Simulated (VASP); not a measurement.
The system is TiB.

```
Ti B
1.0
     0.00000    2.10100    2.10100
     2.10100    0.00000    2.10100
     2.10100    2.10100    0.00000
Ti B
1 1
Direct
  0.75000 0.75000 0.75000
  0.00000 0.00000 0.00000
```

```yaml
Program: VASP 6.6.1
Task: relaxation of cell and atoms
Functional: PBE
Potentials_or_basis: VASP PAW PBE potentials, release 64 (Ti_sv, B)
Cutoff: 600 eV
k_mesh: 8 × 8 × 8
Occupations: gaussian, width 0.1 eV
Spin: no spin polarisation
```

At the start: pressure 119.5 GPa; volume 9.27 Å³/atom.

How do energy, volume and symmetry change on relaxing?

Over 4 steps the energy falls by 1539.7 meV/atom and the volume is 15.18 Å³/atom (+63.7 %); space group F-43m (No. 216, to 0.05 Å).

Step by step:
```
step  energy change (eV)  largest force (eV/Å)  pressure (GPa)  volume (Å³)
   1              0.0000                0.0000          119.48        18.55
   2             -2.0016                0.0000          -18.93        44.00
   3             -3.0790                0.0000           -0.67        30.64
   4             -3.0794                0.0000            0.25        30.36
```

Final structure:
```yaml
crystal:
  lattice:
    - [0.00000, 2.47591, 2.47591]
    - [2.47591, 0.00000, 2.47591]
    - [2.47591, 2.47591, 0.00000]
  atoms:
    - { symbol: Ti, position: [0.75000, 0.75000, 0.75000] }
    - { symbol: B, position: [0.00000, 0.00000, 0.00000] }
```

Caveat: the volume moved by over 15 % at a fixed basis, so the end points are rough; the volume moved by +64 % from the deposited cell, more than functionals usually miss.

Timing: the PBE cell relaxation behind this (2 atoms in its input) took 14 s on one MPI rank of Intel Xeon 6975P-C (Granite Rapids). Launch command: `mpirun -np 1 vasp_std > vasp.out`. The host was shared with other jobs.
